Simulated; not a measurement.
A plane-wave DFT run (scalar-relativistic PAW potentials unless the input names others): input and command.

```yaml
crystal:
  lattice:
    - [-1.61, 1.61, 1.75]
    - [1.61, -1.61, 1.75]
    - [1.61, 1.61, -1.75]
  atoms:
    - { symbol: Li, position: [0.0, 0.0, 0.0] }
basis:
  ecutwfc: 420
kpoints:
  mp_grid: { grid: [20, 20, 20] }
hamiltonian:
  xc: lda
scf:
  occupations: { method: gaussian, width: 0.15 }
  max_iter: 50
output:
  forces: true
  EIGENVALUES: true
  stress: true
```

```bash
dft run input.yaml --threads 1 --pin off --max-ram 1228MiB --backend cpu --events-out ev --progress --plain --runs-dir out
```

Q: Will this input run?

A: The program refuses it, because of a misspelt key (the key output.eigenvalues typed as EIGENVALUES). With the key spelt rightly it is accepted.

Abridged log:
```
Error: YAML parse error: error: line 19 column 3: unknown field `EIGENVALUES`, expected one of write_density, write_potential, write_potential_components, volumetric_format, write_bands, fatbands, populations, hubbard, elf, band_densities, bader, dos, optics, efg, charged_corrections, wannier, polarization, topological_invariants, transmission, current_voltage, crpa, pair_interaction, rpa_energy, embedding, core_levels, xc_energy_on_converged_density, boltztrap, local_orbitals, orbitals, eigenstates, states_by_energy, atomic_orbital_hamiltonian, active_space, given_orbital_levels, support_matr ...
  --> <input>:19:3
   |
17 | output:
18 |   forces: true
19 |   EIGENVALUES: true
   |   ^ unknown field `EIGENVALUES`, expected one of write_density, write_potential, write_potential_components, volumetric_format, write_bands, fatbands, populations, hubbard, elf, band_densities, bader, dos, optics, efg, charged_corrections, wannier, polarization, topological_invariants, transmission, current_voltage, crpa, pair_interaction, rpa_energy, embedding, core_levels, xc_energy_on_converged_density, boltztrap, local_orbitals, orbitals, eigenstates, states_by_energy, atomic_orbital_hamiltonian, active_space, given_orbital_levels, support_matrices, forces, stress, cutoff_correction,  ...
20 |   stress: true
   |
```